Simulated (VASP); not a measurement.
Here is a VASP 6.6.1 calculation.

run.py

```python
from ase.calculators.vasp import Vasp
from ase.dft.bandgap import bandgap
from ase.io import read

atoms = read('POSCAR')
calc = Vasp(
    directory='calc',
    xc='optb86b-vdw',
    pp='PBE',
    setups='recommended',
    pp_version='54',
    prec='Accurate',
    encut=520,
    ediff=1e-07,
    ismear=-1,
    sigma=0.05,
    lreal=False,
    lasph=True,
    nelm=60,
    algo='Normal',
    isif=2,
    lwave=False,
    lcharg=False,
    ispin=2,
    lorbit=11,
    kpts=[7, 7, 7],
    gamma=True,
    nbands=22,
)
atoms.calc = calc

print('energy (eV):', atoms.get_potential_energy())
print('free energy (eV):', atoms.get_potential_energy(force_consistent=True))
print('forces (eV/A):')
print(atoms.get_forces())
print('stress (eV/A^3, Voigt):', atoms.get_stress())
print('Fermi level (eV):', calc.get_fermi_level())
print('moment (muB):', atoms.get_magnetic_moment())
print('site moments (muB):', atoms.get_magnetic_moments())
gap, top, bottom = bandgap(calc)
print('band gap (eV):', gap, 'from (spin, k, band)', top, 'to', bottom)
```

POSCAR

```
CaIn
1.0
    3.7914215833      0.0000000000      0.0000000000
    0.0000000000      3.7914215833      0.0000000000
    0.0000000000      0.0000000000      3.7914215833
In Ca
1 1
Direct
    0.5000000000      0.5000000000      0.5000000000
    0.0000000000      0.0000000000      0.0000000000
```

Potentials or basis: VASP PAW PBE potentials, release 54 (In_d, Ca_sv).

Launch:

```bash
$ python run.py
```

Problem. Predict the band gap on the k mesh.

Solution. None (metal or under the smearing width).

Problem. Predict the pressure.

Solution. 0.6 GPa.

Problem. Predict the net moment.

Solution. 0.00 μB per cell.

Caveat: the PAW data sets were made with another functional, which shifts forces and pressure a little.

Timing: the optB86b-vdW single point behind this (2 atoms in its input) took 75 s of wall time on one MPI rank of Intel Xeon Platinum 8375C (Ice Lake). The host was shared with other jobs, which can slow a run.
